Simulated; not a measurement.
Crystal: Mn3SnN.

```
Sn Mn N
1.0
     4.06000    0.00000    0.00000
     0.00000    4.06000    0.00000
     0.00000    0.00000    4.06000
Sn Mn N
1 3 1
Direct
  0.00000 0.00000 0.00000
  0.50000 0.50000 0.00000
  0.50000 0.00000 0.50000
  0.00000 0.50000 0.50000
  0.50000 0.50000 0.50000
```

```yaml
Program: an electronic-structure code
Task: relaxation of cell and atoms
Functional: PBEsol
Dispersion: D3(BJ)
Potentials_or_basis: built-in PAW
Cutoff: "420 eV (not typed: the program's choice for these potentials)"
k_mesh: 7 × 7 × 7
Occupations: fermi-dirac, width 0.05 eV
Spin: collinear spin, ferromagnetic start
Starting_moments: "[0.0, 4.0, 4.0, 4.0, 0.0] μB"
```

At the start: volume 13.38 Å³/atom.

Task: How do energy, volume and symmetry change on relaxing?

Result: It ends after 9 steps and the volume is 10.89 Å³/atom (-18.7 %); space group Pm-3m (No. 221, to 0.05 Å); moment 2.29 μB per cell.

The path:
| step | energy change (eV) | largest force (eV/Å) | volume (Å³) |
| --- | --- | --- | --- |
| 1 | 0.0000 | 0.0000 | 66.92 |
| 2 | -0.8426 | 0.0000 | 60.90 |
| 3 | -1.2527 | 0.0000 | 52.16 |
| 4 | -1.3296 | 0.0000 | 55.09 |
| 5 | -1.3359 | 0.0000 | 54.53 |
| 6 | -1.3360 | 0.0000 | 54.48 |
| 7 | -1.3279 | 0.0000 | 54.48 |
| 8 | -1.3279 | 0.0000 | 54.44 |
| 9 | -1.3278 | 0.0000 | 54.44 |

Final structure:
```
CELL_PARAMETERS angstrom
3.78993 0.00000 0.00000
0.00000 3.78993 0.00000
0.00000 0.00000 3.78993
ATOMIC_POSITIONS crystal
Sn 0.00000 0.00000 0.00000
Mn 0.50000 0.50000 0.00000
Mn 0.50000 0.00000 0.50000
Mn 0.00000 0.50000 0.50000
N 0.50000 0.50000 0.50000
```

Caveat: the volume moved by over 15 %; the plane-wave basis is chosen anew once the cell has moved, so the energies of steps on either side of that aren't comparable; only a ferromagnetic start was run, and an antiferromagnetic order may lie lower in energy; pairwise dispersion overbinds metals, which lowers pressure and volume; the PAW data sets come from PBE, with cores solved anew for the run's functional, which leaves a small shift of forces and pressure.

The PBEsol+D3(BJ) cell relaxation behind this (5 atoms in its input) took 40 s (wall time) on 2 threads of Arm Neoverse V2, with a peak memory of 0.44 GiB. The command was `dft run input.yaml --threads 2 --pin off --max-ram 5632MiB --backend cpu --events-out ev --progress --plain --runs-dir out`. The host was shared, so the time is rough. The program was a development build.
